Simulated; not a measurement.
Bulk crystal (GaSe) after relaxation:

```cif
data_structure
_symmetry_space_group_name_H-M 'P 1'
_symmetry_Int_Tables_number 1
_cell_length_a 8.4501
_cell_length_b 8.4501
_cell_length_c 8.4501
_cell_angle_alpha 25.619
_cell_angle_beta 25.619
_cell_angle_gamma 25.619
_cell_volume 99.32
loop_
_atom_site_label
_atom_site_type_symbol
_atom_site_fract_x
_atom_site_fract_y
_atom_site_fract_z
_atom_site_occupancy
Ga1 Ga 0.95020 0.95020 0.95020 1
Ga2 Ga 0.04945 0.04945 0.04945 1
Se1 Se 0.23572 0.23572 0.23572 1
Se2 Se 0.43062 0.43062 0.43062 1
```

Miller indices refer to the conventional cell of R3m (No. 160), a = 3.747 Å, b = 3.747 Å, c = 24.505 Å, α = 90.00°, β = 90.00°, γ = 120.00°. The bulk's gap is 1.03 eV.

Consider the (001) slab of 8 planes, 12.9 Å thick with 15 Å of vacuum as cut; outer planes Se (top) and Se (bottom), all atoms relaxed.

Theory: DFT PBEsol, scalar-relativistic, plane waves, PAW. Settings: cutoff 420 eV, Γ-centred mesh 9×9×1 on the computed 8-atom cell, Gaussian smearing of 0.05 eV; no spin polarisation. The cell repeats along c with a dipole correction in the vacuum.

The surface energy is small: either the cut is weakly bound (this functional has no dispersion correction), or the bulk reference is not the lowest structure.

(1) Give the surface energy (mean of both faces).

(2) Estimate the gap of the slab on the mesh.

(3) The top two planes lie 1.172 Å apart in the bulk. How does relaxation change this?

An odd mesh misses points on the zone edge, so a gap read on it can be too wide.

Answers

(1) 0.02 J/m².

(2) 1.61 eV.

(3) The spacing becomes 1.172 Å (0.0 %).

Wall-clock times, where recorded: PBEsol single point (8 atoms), 45 s; PBEsol relaxation (8 atoms), 94 s; PBEsol cell relaxation (4 atoms), 17 min. They ran on one thread of Intel Xeon at 2.7 GHz. Launch command: `dft run input.yaml --threads 1 --pin off --max-ram 2560MiB --backend cpu --events-out ev --progress --plain --runs-dir out`. The times give a sense of scale, and aren't a controlled comparison. The hosts were shared, and the program was a development build.
